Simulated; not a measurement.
Runs of the program on TiSe2. Symmetry: P-3m1, No. 164, trigonal system. Conventional cell: a = 3.536 Å, b = 3.536 Å, c = 6.004 Å, α = 90.00°, β = 90.00°, γ = 120.00°. Around Se (site symmetry 3m) lie 3 Ti at 2.55 Å. Ti (site symmetry -3m) has 6 Se at 2.55 Å as nearest neighbours.

```tsv
task	level	potentials or basis	spin	U	fixed moment (μB)	cell	k mesh	cutoff (eV)	smearing	start of the occupations	double counting	hubbard projectors	passes for which the start of the occupations is held	search for lower states	basis error allowed	gap on the mesh (eV)	pressure (GPa)	largest force (eV/Å)
band structure	PBEsol+U	all-electron LAPW, scalar-relativistic	collinear, random start	Ti d U = 5.3 eV	-	as given	9 × 9 × 5	270	gaussian 0.05 eV	random	amf	ortho-atomic	8	off	0.001 eV/atom	-	(b)	0.12
single point	PBEsol-PBE	all-electron LAPW, relativistic spinors	SOC, no magnetisation	-	-	volume scaled by 0.88	-	279	gaussian 0.01 eV	-	-	-	-	-	0.002 eV/atom	none	9.7	1.38
optical spectrum	RPBE+U	all-electron LAPW, scalar-relativistic	off	Ti d U = 3 eV	-	as given	9 × 9 × 5	293	fermi-dirac 0.1 eV	auto	fll	atomic	-	-	0.0005 eV/atom	none	-	-
single point	PBE+D3(BJ)+U	all-electron LAPW, relativistic spinors	SOC, no magnetisation	Ti d U = 4.5 eV	-	cell strained at random at fixed volume	7 × 7 × 4	279	gaussian 0.05 eV	auto	fll	atomic	-	-	0.001 eV/atom	0.09	4.5	0.43
relaxation of the atoms	LDA	all-electron LAPW, non-relativistic	collinear, ferromagnetic start	-	1.0	atoms relaxed from: cell strained at random at fixed volume	7 × 7 × 4	-	fermi-dirac 0.1 eV	-	-	-	-	-	0.001 eV/atom	-	-3.3	-
single point	PBE+U	all-electron LAPW, relativistic spinors	SOC, no magnetisation	Ti d U = 4 eV	-	as given	-	252	gaussian 0.1 eV	auto	fll	ortho-atomic	-	-	0.002 eV/atom	none	5.6	(a)
electron localisation function	revPBE	all-electron PAW datasets made for the crystal	off	-	-	volume scaled by 0.96	-	220	cold 0.1 eV	-	-	-	-	-	-	none	7.1	0.56
density of states	PBEsol-PBE	all-electron LAPW, point nuclei	collinear, program default start, total moment locked	-	0.0	as given	-	270	fermi-dirac 0.05 eV	-	-	-	-	off	0.001 eV/atom	-	-	0.10
```

Question: Fill in the values left out.

Answer: (a) 0.20; (b) -0.2.

Caveats: U is the effective U less J, on atomic orbitals that reach past the spheres (some runs); this functional lacks dispersion, which binds the layers, so the pressure and a relaxed spacing across them are unreliable (some runs); U without spin polarisation on a metal has little footing (some runs); the total moment is fixed, so each spin has its own Fermi level (some runs); the typed start of the occupations wasn't kept (some runs); the starting moments weren't kept (some runs); local fields are left out (some runs).

A k mesh can miss the band edges, and rows without SOC leave out spin-orbit coupling on Se.

A gap of «none» marks a metal or a gap under the smearing width.

The runs don't all hold the same shells in valence.

Timing: 8 timed runs behind this (inputs of 3 atoms) took 10 s to 6.7 min of wall time each (median 2.4 min), on 2 threads of AMD EPYC 7B13 (Zen 3) or Arm Neoverse V1. Among them: PBEsol-PBE single point with spin-orbit coupling, 2.2 min; PBE+U single point with spin-orbit coupling, 2.5 min; LDA relaxation, 3.9 min; PBEsol+U band structure, 5.3 min; PBE+D3(BJ)+U single point with spin-orbit coupling, 6.7 min. Launch command: `dft run input.yaml --threads 2 --pin off --max-ram 6144MiB --backend cpu --events-out ev --progress --plain --runs-dir out`. This isn't a like-for-like benchmark. The hosts were shared, and the program was a development build.
